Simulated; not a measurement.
# CrB2 under changes of volume

One of the cells (7.817 Å³/atom); the others are scaled copies at fixed shape and fractional positions:

```
Cr B
1.0
     2.97000    0.00000    0.00000
    -1.48500    2.57210    0.00000
     0.00000    0.00000    3.07000
Cr B
1 2
Direct
  0.00000 0.00000 0.00000
  0.66667 0.33333 0.50000
  0.33333 0.66667 0.50000
```

```yaml
Program: an electronic-structure code
Functional: PBE
Potentials_or_basis: all-electron LAPW, scalar-relativistic
Cutoff: 324 eV (chosen from the basis error)
Basis_error_allowed: 0.001 eV/atom
k_mesh: 10 × 10 × 9
Occupations: fermi-dirac, width 0.05 eV
Spin: collinear spin, ferromagnetic start
Starting_moments: "[3.0, 0.0, 0.0] μB"
```

| volume (Å³/atom) | energy over the lowest point (meV/atom) | pressure (GPa) | moment (μB per cell) |
| --- | --- | --- | --- |
| 7.348 | ? | ? | ? |
| 7.505 | 3.13 | 6.1 | 1.04 |
| 7.661 | 0.00 | 0.5 | 1.13 |
| 7.817 | 2.02 | -4.4 | 1.24 |
| 7.974 | 8.55 | -8.8 | 1.34 |
| 8.130 | 19.37 | -12.4 | 1.47 |
| 8.286 | 32.80 | -15.4 | 1.63 |

Question: What does the run at 7.348 Å³/atom give?

Answer: Energy over the lowest point 12.07 meV/atom; pressure 12.4 GPa; moment 0.94 μB per cell.

Worked out: A Birch-Murnaghan fit of order 3 (a polynomial in V^(-2/3)) to the other rows has its minimum at 7.67 Å³/atom with B0 = V·E''(V) = 266 GPa and B' = 7.1 at fixed shape and positions, which overstates the stiffness. It gives 12.79 meV/atom at 7.348 Å³/atom, against the run's 12.07, and -dE/dV = 13.4 GPa, against 12.4. A parabola through the other rows of the moment, of slope 0.399 μB per Å³/atom there, extrapolates to 0.97 μB, against the run's 0.94.

Energies are extrapolated to zero smearing.

Caveats: a cell with one magnetic atom can't hold antiferromagnetic order, which such compounds often take.

Run times: 7 timed runs behind this (PBE single point; inputs of 3 atoms) needed 8.2 to 18 s of wall time each (median 8.3 s), on 4 threads of Arm Neoverse V1. Launch command: `dft run input.yaml --threads 4 --pin off --max-ram 12288MiB --backend cpu --events-out ev --progress --plain --runs-dir out`. The hosts were shared, so the times are rough. The program was a development build.
